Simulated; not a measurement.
# InSe₂: generalised stacking fault

The calculation used DFT PBEsol, scalar-relativistic, plane waves, PAW. Settings: plane waves to 420 eV, k-mesh 12×12×3 (Γ-centred), Gaussian smearing 0.15 eV. No spin polarisation. Energies are free energies at this smearing, counted from the undisturbed cell; pressure is positive in compression.

Zero of the scan (relaxed at this level; with this scan's settings it stands at -0.1 GPa; it needn't be the usual structure):

```yaml
crystal:
  lattice:
    - [-3.83279, 0.00000, 0.00000]
    - [0.00000, -3.83279, 0.00000]
    - [0.00000, 0.00000, 18.68103]
  atoms:
    - { symbol: In, position: [0.00000, 0.50000, 0.27886] }
    - { symbol: In, position: [0.00000, 0.50000, 0.77886] }
    - { symbol: In, position: [0.50000, 0.00000, 0.07374] }
    - { symbol: In, position: [0.50000, 0.00000, 0.57374] }
    - { symbol: Se, position: [0.00000, 0.50000, 0.10979] }
    - { symbol: Se, position: [0.00000, 0.50000, 0.60979] }
    - { symbol: Se, position: [0.50000, 0.00000, 0.24281] }
    - { symbol: Se, position: [0.50000, 0.00000, 0.74281] }
    - { symbol: Se, position: [0.00000, 0.00000, 0.42630] }
    - { symbol: Se, position: [0.00000, 0.00000, 0.92630] }
    - { symbol: Se, position: [0.50000, 0.50000, 0.42630] }
    - { symbol: Se, position: [0.50000, 0.50000, 0.92630] }
```

The cut lies on the cell's a–b face, a (0 0 1) plane (indices in the standard cell, whose axes needn't be the Cartesian ones shown) of area 14.69 Å², between layers 2.75 Å apart. Vector c is tilted by f times 1·a − 1·b (length 5.420 Å) with the atoms' Cartesian places fixed: one unrelaxed fault a cell. The cell is metallic on the mesh throughout.

| f | γ (mJ/m²) | shear traction, the slope of γ along the slip (GPa) |
| --- | --- | --- |
| 0.0000 | 0 | 0.0 |
| 0.0833 | -13 | -0.5 |
| 0.1667 | ? | ? |
| 0.3333 | -34 | 0.8 |
| 0.5000 | 19 | 0.0 |

By symmetry 0.6667 repeats 0.3333, 0.8333 repeats 0.1667 in energy, with the opposite slope along the path.

Q: Give the withheld values.

A: γ (mJ/m²) at f = 0.1667: -42; shear traction, the slope of γ along the slip (GPa) at f = 0.1667: -0.6.

Cost: 5 runs of about 29 core-minutes in all, on Arm Neoverse V2 (shared hosts).